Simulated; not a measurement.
# HfRu: properties at the relaxed cell

An exercise on one series of results from a longer session: the logs are not shown, and one member is left open.

Computed with an electronic-structure code (DFT PBEsol, scalar-relativistic, plane waves, PAW, unless a step's input says otherwise).

1 further run of the same task is left out (set aside as unsound or not needed).

## The system as given

Symmetry: Pm-3m, No. 221, cubic system. The conventional cell has a = 3.209 Å, b = 3.209 Å, c = 3.209 Å, α = 90.00°, β = 90.00°, γ = 90.00°. Around Hf (site symmetry m-3m) lie 8 Ru at 2.78 Å. Ru (site symmetry m-3m) is surrounded by 8 Hf at 2.78 Å.

Structure file:

```
Hf Ru
1.0
     3.20877    0.00000    0.00000
     0.00000    3.20877    0.00000
     0.00000    0.00000    3.20877
Hf Ru
1 1
Direct
  0.00000 0.00000 0.00000
  0.50000 0.50000 0.50000
```

It is the result of an earlier relaxation at this level (volume 16.52 Å³/atom; gap on the mesh: none (metal)).

The first run:

input.yaml reads:

```yaml
crystal:
  lattice:
    - [3.2087678083, 0.0, 0.0]
    - [0.0, 3.2087678083, 0.0]
    - [0.0, 0.0, 3.2087678083]
  atoms:
    - { symbol: Hf, position: [0.0, 0.0, 0.0] }
    - { symbol: Ru, position: [0.5, 0.5, 0.5] }
basis:
  ecutwfc: 420
kpoints:
  mp_grid: { grid: [14, 14, 14] }
  band_path:
    path:
      - [[0.0, 0.0, 0.0], [0.0, 0.5, 0.0], [0.5, 0.5, 0.0], [0.0, 0.0, 0.0], [0.5, 0.5, 0.5], [0.0, 0.5, 0.0]]
      - [[0.5, 0.5, 0.5], [0.5, 0.5, 0.0]]
    npoints: 14
hamiltonian:
  xc: pbesol
scf:
  occupations: { method: gaussian, width: 0.1 }
  n_extra_bands: 6
output:
  forces: true
  stress: true
  eigenvalues: true
  populations: true
  dos: { projected: true, de: 0.02, nscf_kmesh: { grid: [21, 21, 21] } }
  bader: true
  write_density: true
  write_potential: true
  elf: true
  volumetric_format: npy
```

Run with:

```console
dft run input.yaml --threads 1 --pin off --max-ram 2560MiB --backend cpu --events-out ev --progress --plain --runs-dir out
```

Steps of the session up to this table: Bands, states and charges; Back to the database's cell; Point at V/V0 = 0.97; The cell scaled to 1.03 of its volume; The cell scaled to 0.94 of its volume; The cell scaled to 1.06 of its volume; Point at V/V0 = 0.91; Volume × 1.10; The cell scaled to 0.88 of its volume.

One table of the session follows, with a row left open; its other results are not shown here.

It belongs to the step «Energy against volume». 

```
volume (Å³/atom)  energy above the lowest point (meV/atom)  pressure (GPa)
          14.537                                     196.2           35.45
          15.032                                         ?               ?
          15.528                                      43.7           14.93
          16.023                                      10.3            6.87
          16.519                                       0.0            0.00
          17.015                                       9.3           -5.88
          17.510                                      35.4          -10.94
          18.171                                      92.6          -16.59
```

Estimate the missing values for volume (Å³/atom) = 15.032.

Worked estimate for «energy above the lowest point (meV/atom)». A straight line through the neighbours (14.537, 196.2) and (15.528, 43.7) gives 196.2 + (43.7 − 196.2) × (15.032 − 14.537) / (15.528 − 14.537) = 120.0; a parabola fitted to 3 rows on both sides gives 105.8.

**Answer.** energy above the lowest point (meV/atom): 104.0; pressure (GPa): 24.40. In «energy above the lowest point (meV/atom)» the line misses by +16.0 and the parabola by +1.8.

Wall times with 2 atoms in the input, where recorded: PBEsol single point (9 runs), 4 to 21 s each; PBEsol cell relaxation, 29 s. They ran on one thread of Arm Neoverse V2. Each time covers all that its run computed. The hosts were shared with other jobs. The program was a development build.
